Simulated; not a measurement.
**NbRu under changes of volume**

One of the cells (16.139 Å³/atom); the others are scaled copies at fixed shape and fractional positions:

```
Ru Nb
1.0
     3.18400    0.00000    0.00000
     0.00000    3.18400    0.00000
     0.00000    0.00000    3.18400
Ru Nb
1 1
Direct
  0.50000 0.50000 0.50000
  0.00000 0.00000 0.00000
```

| Quantity | Value |
| --- | --- |
| Program | unnamed code |
| Functional | PBE |
| Potentials or basis | built-in PAW |
| Cutoff | 420 eV (not typed: the program's choice for these potentials) |
| k mesh | 8 × 8 × 8 |
| Occupations | fermi-dirac, width 0.05 eV |
| Spin | no spin polarisation |

```csv
volume (Å³/atom),energy over the lowest point (meV/atom),pressure (GPa)
15.171,31.93,13.7
15.494,10.58,7.9
15.817,0.30,2.6
16.139,0.00,-2.1
16.462,?,?
16.785,25.40,-10.1
17.108,49.38,-13.5
```

Question: What does the run at 16.462 Å³/atom give?

Answer: Energy over the lowest point 8.67 meV/atom; pressure -6.3 GPa.

Worked out: A Birch-Murnaghan fit of order 3 (a polynomial in V^(-2/3)) to the other rows has its minimum at 15.99 Å³/atom with B0 = V·E''(V) = 231 GPa and B' = 4.3. It gives 8.66 meV/atom at 16.462 Å³/atom, against the run's 8.67, and -dE/dV = -6.4 GPa, against -6.3.

Energies are extrapolated to zero smearing.

Cost: 7 timed runs behind this (PBE single point; inputs of 2 atoms) took 0.85 to 1.4 s of wall time each (median 1 s), on one thread of Intel Xeon at 2.3 GHz. Launch command: `dft run input.yaml --threads 1 --pin off --max-ram 3584MiB --backend cpu --events-out ev --progress --plain --runs-dir out`. The hosts were shared, and the program was a development build.
